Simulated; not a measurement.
## La5Al2Ru3 — coordination and ¹³⁹La quadrupole coupling

Cell: a Materials Project structure (computed, not necessarily an observed phase), taken as it stands.

Space group I2_13 (No. 199); a = 9.9747 Å.

```
site  Wyckoff  site symmetry       x       y       z
 La1      12b            2..  0.4399  0.0000  0.2500
 La7       8a            .3.  0.1056  0.1056  0.1056
  Al       8a            .3.  0.2067  0.7067  0.7933
  Ru      12b            2..  0.3672  0.5000  0.7500
```

One atom of each set is listed; the run and its k-mesh use a cell of 20 atoms with edges of 8.64, 8.64, 8.64 Å.

Computed with an electronic-structure code: DFT, r2SCAN, plane waves and PAW, scalar-relativistic, 500 eV cutoff, Γ-centred 5×5×5 k-points, Fermi–Dirac smearing 0.05 eV.

Q(¹³⁹La) = 206.0 mb.

Question: Order the La environments from the weakest to the strongest quadrupole coupling.
A. La7: 3 Ru at 2.97 Å, 1 Al at 3.24 Å, 9 La at 3.57–3.78 Å
B. La1: 2 Ru at 2.82 Å, angle 155°; also 2 Al at 3.30 Å

Answer: A (17.2 MHz, η = 0.00), B (62.5 MHz, η = 0.64).

An axis of threefold or higher order runs through La7, so V_zz lies along it and η is zero.

The run finds no gap above 0.1 eV (a metal, or nearly one), so the gradients can move by 10 % or more with the k-mesh. Without spin–orbit coupling (the program notes it for La and Ru) the gradients can shift by some per cent, and by up to a factor of two, as the program warns.

The run behind this (20 atoms in its input) took 4.1 min on one thread of Arm Neoverse V2. Launch command: `dft run input.yaml --threads 1 --pin off --max-ram 2560MiB --backend cpu --events-out ev --progress --plain --runs-dir out`. The host was shared, so the time is rough. The program was a development build.
